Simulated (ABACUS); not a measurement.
# InAs (P6_3mc) in ABACUS: reference runs

How does InAs come out in PBE? The cell is run as given and disturbed.

All numbers are computed with ABACUS 3.10.1; they aren't measurements. Logs are shortened: lines on timing, memory, paths and dates and some standing lists are left out, and cuts for length are marked.

### Step 1. Starting point

It takes space group P6_3mc (No. 186, hexagonal). Conventional cell: a = 4.311 Å, b = 4.311 Å, c = 7.089 Å, α = 90.00°, β = 90.00°, γ = 120.00°. In (site symmetry 3m) has 4 As at 2.64 to 2.65 Å as nearest neighbours. Around As (site symmetry 3m) lie 4 In at 2.64 to 2.65 Å.

Measurements of this composition are mostly on another form, of space group No. 216.

### Step 2. Single point, PBE

File INPUT:

```
INPUT_PARAMETERS
suffix              InAs
calculation         scf
basis_type          pw
pseudo_dir          ./
symmetry            1
dft_functional      pbe
ecutwfc             84
pseudo_rcut         10
nspin               1
nbands              34
ks_solver           dav
smearing_method     fd
smearing_sigma      0.00367493
scf_thr             1e-08
scf_nmax            100
mixing_type         broyden
mixing_beta         0.7
cal_force           1
cal_stress          1
kpar                4
```

File STRU:

```
ATOMIC_SPECIES
In 114.8180 In.upf
As 74.9216 As.upf

LATTICE_CONSTANT
1.8897261246

LATTICE_VECTORS
4.3113997005 0.0000000000 0.0000000000
-2.1556998503 3.7337816665 0.0000000000
0.0000000000 0.0000000000 7.0887855800

ATOMIC_POSITIONS
Direct

In
0.0
2
0.3333333333 0.6666666667 0.0005881400 1 1 1
0.6666666667 0.3333333333 0.5005881400 1 1 1

As
0.0
2
0.3333333333 0.6666666667 0.3749118600 1 1 1
0.6666666667 0.3333333333 0.8749118600 1 1 1
```

File KPT:

```
K_POINTS
0
Gamma
7 7 4 0 0 0
```

Potentials or basis: PseudoDojo NC SR 0.4.1 PBE standard, plane waves.

The run is started by

```sh
$ OMP_NUM_THREADS=1 mpirun -np 4 abacus > log
```

running log:

```text
ABACUS v3.10.1

               Atomic-orbital Based Ab-initio Computation at UStc

 ------------------------------------------------------------------------------------

 READING GENERAL INFORMATION
                           global_out_dir = OUT.InAs/
                           global_in_card = INPUT
                               pseudo_dir = ./
                              orbital_dir =
                                    DSIZE = 4
                                    GSIZE = 1

 READING UNITCELL INFORMATION
                                    ntype = 2
                  lattice constant (Bohr) = 1.88973
              lattice constant (Angstrom) = 1

 READING ATOM TYPE 1
                               atom label = In
                      L=0, number of zeta = 1
                      L=1, number of zeta = 1
                      L=2, number of zeta = 1
             number of atom for this type = 2

 READING ATOM TYPE 2
                               atom label = As
                      L=0, number of zeta = 1
                      L=1, number of zeta = 1
                      L=2, number of zeta = 1
             number of atom for this type = 2

                        TOTAL ATOM NUMBER = 4
DIRECT COORDINATES
    atom                   x                   y                   z     mag                  vx                  vy                  vz
taud_In1            0.3333333333        0.6666666667        0.0005881400  0.0000        0.0000000000        0.0000000000        0.0000000000
taud_In2            0.6666666667        0.3333333333        0.5005881400  0.0000        0.0000000000        0.0000000000        0.0000000000
taud_As1            0.3333333333        0.6666666667        0.3749118600  0.0000        0.0000000000        0.0000000000        0.0000000000
taud_As2            0.6666666667        0.3333333333        0.8749118600  0.0000        0.0000000000        0.0000000000        0.0000000000

                          Volume (Bohr^3) = 770.08
                             Volume (A^3) = 114.114

 Lattice vectors: (Cartesian coordinate: in unit of a_0)
              +4.3114                  +0                  +0
              -2.1557            +3.73378                  +0
                   +0                  +0            +7.08879
 Reciprocal vectors: (Cartesian coordinate: in unit of 2 pi/a_0)
            +0.231943           +0.133912                  -0
                   -0           +0.267825                  -0
                   +0                  -0           +0.141068
 The esolver type has been set to : ksdft_pw

                PAO radial cut off (Bohr) = 10

 Read in pseudopotential file is In.upf
                     pseudopotential type = NC
          exchange-correlation functional = PBE
                 nonlocal core correction = 1
                        valence electrons = 13
                                     lmax = 2
                           number of zeta = 3
                     number of projectors = 6
                           L of projector = 0
                           L of projector = 0
                           L of projector = 1
                           L of projector = 1
                           L of projector = 2
                           L of projector = 2
                PAO radial cut off (Bohr) = 10

 Read in pseudopotential file is As.upf
                     pseudopotential type = NC
          exchange-correlation functional = PBE
                 nonlocal core correction = 1
                        valence electrons = 15
                                     lmax = 2
                           number of zeta = 3
                     number of projectors = 6
                           L of projector = 0
                           L of projector = 0
                           L of projector = 1
                           L of projector = 1
                           L of projector = 2
                           L of projector = 2
     initial pseudo atomic orbital number = 36

 SETUP THE ELECTRONS NUMBER
            electron number of element In = 13
      total electron number of element In = 26
            electron number of element As = 15
      total electron number of element As = 30
            AUTOSET number of electrons:  = 56
                           occupied bands = 28
                                   NBANDS = 34
                                   NLOCAL = 36

%%%%%%%%%%%%%%%%%%%%%%%%%%%%%%%%%%%%%%%%%%%%%%%%%%%%%%%%%%%%%%%%%%%%%%%%%%%%%%%%%%%%%%%%%%%%%%%%%%%%%%%%%%
 Warning: the number of valence electrons in pseudopotential > 3 for In: [Kr] 4d10 5s2 5p1
 Warning: the number of valence electrons in pseudopotential > 5 for As: [Ar] 3d10 4s2 4p3
 Pseudopotentials with additional electrons can yield (more) accurate outcomes, but may be less efficient.
 If you're confident that your chosen pseudopotential is appropriate, you can safely ignore this warning.
%%%%%%%%%%%%%%%%%%%%%%%%%%%%%%%%%%%%%%%%%%%%%%%%%%%%%%%%%%%%%%%%%%%%%%%%%%%%%%%%%%%%%%%%%%%%%%%%%%%%%%%%%%

 SETUP THE PLANE WAVE BASIS
 energy cutoff for charge/potential (unit:Ry) = 336
            fft grid for charge/potential = [ 48, 48, 80 ]
[... 76 lines left out ...]
(for reciprocal lattice: )
                             BRAVAIS TYPE = 4
                     BRAVAIS LATTICE NAME = 04. Hexagonal cell
                                    ibrav = 4
                       right hand lattice = 1
(for k-lattice: )
                             BRAVAIS TYPE = 4
                     BRAVAIS LATTICE NAME = 04. Hexagonal cell
                                    ibrav = 4
                       right hand lattice = 1
                        ROTATION MATRICES = 24
                               nkstot_ibz = 24
K-POINTS REDUCTION ACCORDING TO SYMMETRY
     IBZ    DIRECT_X    DIRECT_Y    DIRECT_Z  WEIGHT  ibz2bz
       1  0.00000000  0.00000000  0.00000000  0.0051       0
       2 -0.14285714  0.14285714  0.00000000  0.0306       1
       3 -0.28571429  0.28571429  0.00000000  0.0306       2
       4 -0.42857143  0.42857143  0.00000000  0.0306       3
       5 -0.14285714  0.28571429  0.00000000  0.0306       8
       6 -0.28571429  0.42857143  0.00000000  0.0612       9
[... 16 lines left out ...]
      23  0.42857143  0.42857143  0.50000000  0.0306     108
      24  0.42857143  0.28571429  0.50000000  0.0306     114

                               nkstot now = 24
[... K-POINTS DIRECT COORDINATES: 24 rows ...]

           k-point number in this process = 6
       minimum distributed K point number = 6
[... stars of the k points ...]

[... K-POINTS CARTESIAN COORDINATES: 6 rows ...]

[... K-POINTS DIRECT COORDINATES: 6 rows ...]

 SETUP PLANE WAVES FOR WAVE FUNCTIONS
     energy cutoff for wavefunc (unit:Ry) = 84
              fft grid for wave functions = [ 48, 48, 80 ]
                    number of plane waves = 11357
                         number of sticks = 421

 PARALLEL PW FOR WAVE FUNCTIONS
     PROC   COLUMNS(POT)             PW
        1            421          11357
 --------------- sum -------------------
        1            421          11357

 SETUP NONLOCAL PSEUDOPOTENTIALS IN PLANE WAVE BASIS
 In non-local projectors:
 projector 1 L=0
 projector 2 L=0
 projector 3 L=1
 projector 4 L=1
 projector 5 L=2
 projector 6 L=2
 As non-local projectors:
 projector 1 L=0
 projector 2 L=0
 projector 3 L=1
 projector 4 L=1
 projector 5 L=2
 projector 6 L=2
      TOTAL NUMBER OF NONLOCAL PROJECTORS = 72

 Init Non-Local PseudoPotential table :
 Init Non-Local-Pseudopotential done.

                                     npwx = 10038

 Make real space PAO into reciprocal space.
       max mesh points in Pseudopotential = 1001
     dq(describe PAO in reciprocal space) = 0.01
                                    max q = 1104

 number of pseudo atomic orbitals for In is 3
WARNING: norm of atomic wavefunction # 2 of atomic type In is 0.999992, renormalized
WARNING: norm of atomic wavefunction # 3 of atomic type In is 0.998067, renormalized

 number of pseudo atomic orbitals for As is 3
WARNING: norm of atomic wavefunction # 3 of atomic type As is 0.99996, renormalized

 -------------------------------------------
 SELF-CONSISTENT
 -------------------------------------------
                                 init_chg = atomic

 PW ALGORITHM --------------- ION=   1  ELEC=   1--------------------------------

 Notice: Threshold on eigenvalues was too large.
 hsover_error=0.56 > DRHO=0.140724
 Origin diag ethr = 0.01
 New diag ethr = 0.000251292

 Density error is 0.141214498444
                          Error Threshold = 0.000251292041629
----------------------------------------------------------
     Energy           Rydberg                 eV
----------------------------------------------------------
 E_KohnSham     -690.1114176983      -9389.4475355550
 E_Harris       -687.8731089693      -9358.9937829569
 E_Fermi        0.5291071026         7.1988714470
----------------------------------------------------------
[... 75 lines left out ...]
 Density error is 1.01089287902e-09
                          Error Threshold = 5.55320977751e-11
----------------------------------------------------------
     Energy           Rydberg                 eV
----------------------------------------------------------
 E_KohnSham     -690.1434336758      -9389.8831352758
 E_KS(sigma->0) -690.1433892882      -9389.8825313514
 E_Harris       -690.1434377266      -9389.8831903893
 E_band         -46.4466952025       -631.9397080228
 E_one_elec     -360.8614388411      -4909.7717567170
 E_Hartree      212.4749846313       2890.8704734483
 E_xc           -175.2516743685      -2384.4213554525
 E_Ewald        -366.5052163223      -4986.5592887057
 E_entropy(-TS) -0.0000887752        -0.0012078489
 E_descf        0.0000000000         0.0000000000
 E_exx          0.0000000000         0.0000000000
 E_Fermi        0.5694285688         7.7474731396
----------------------------------------------------------

 charge density convergence is achieved
 final etot is -9389.8831353 eV
 EFERMI = 7.7474731396 eV

 STATE ENERGY(eV) AND OCCUPATIONS    NSPIN == 1
 1/6 kpoint (Cartesian) = 0.0000 0.0000 0.0000 (9969 pws)
       1       -27.3228      0.0102041
       2       -27.3227      0.0102041
       3       -27.3202      0.0102041
       4       -27.3202      0.0102041
       5       -27.3201      0.0102041
       6       -27.3201      0.0102041
[... 206 lines left out ...]
      33        12.4696    1.18088e-42
      34        13.9475    1.71798e-55

------------------------------------------------------------------------------------------
 TOTAL-FORCE (eV/Angstrom)
------------------------------------------------------------------------------------------
                       In1         0.0000000000         0.0000000000         0.0132106285
                       In2         0.0000000000         0.0000000000         0.0132106285
                       As1         0.0000000000         0.0000000000        -0.0132106285
                       As2         0.0000000000         0.0000000000        -0.0132106285
------------------------------------------------------------------------------------------

----------------------------------------------------------------
 TOTAL-STRESS (KBAR)
----------------------------------------------------------------
        20.3288610223         0.0000000003         0.0000000000
         0.0000000003        20.3288610223         0.0000000000
         0.0000000000         0.0000000000        19.6056700414
----------------------------------------------------------------
 TOTAL-PRESSURE: 20.087797 KBAR

 --------------------------------------------
 !FINAL_ETOT_IS -9389.8831352758388675 eV
 --------------------------------------------
```

Wall time 31 s (4 MPI ranks of Intel Xeon Platinum 8488C (Sapphire Rapids), shared host); peak memory 0.84 GiB.

Results:

| Item | Value |
| --- | --- |
| Free energy | -9389.8831 eV |
| Pressure | 2.0 GPa |
| Largest force | 0.013 eV/Å |
| Band gap on the k mesh | none (metal or under the smearing width) |

Forces on the atoms (eV/Å):
```
In   0.000  0.000  0.013
In   0.000  0.000  0.013
As   0.000  0.000 -0.013
As   0.000  0.000 -0.013
```

Levels at points of the mesh, in eV from the Fermi level:
| k point | band 25 | band 26 | band 27 | band 28 | band 29 | band 30 | band 31 | band 32 |
| --- | --- | --- | --- | --- | --- | --- | --- | --- |
| (0.00, 0.00, 0.00) | -1.03 | -0.37 | -0.12 | -0.02 | -0.02 | 0.65 | 3.73 | 3.73 |
| (0.00, 0.00, 0.50) | -0.58 | -0.58 | -0.58 | -0.58 | 1.19 | 1.19 | 4.36 | 4.36 |

Caveat: this crystal is a semiconductor, whose small gap the functional closes, so the metal is an error of the method.

[end of part 1 of 2]
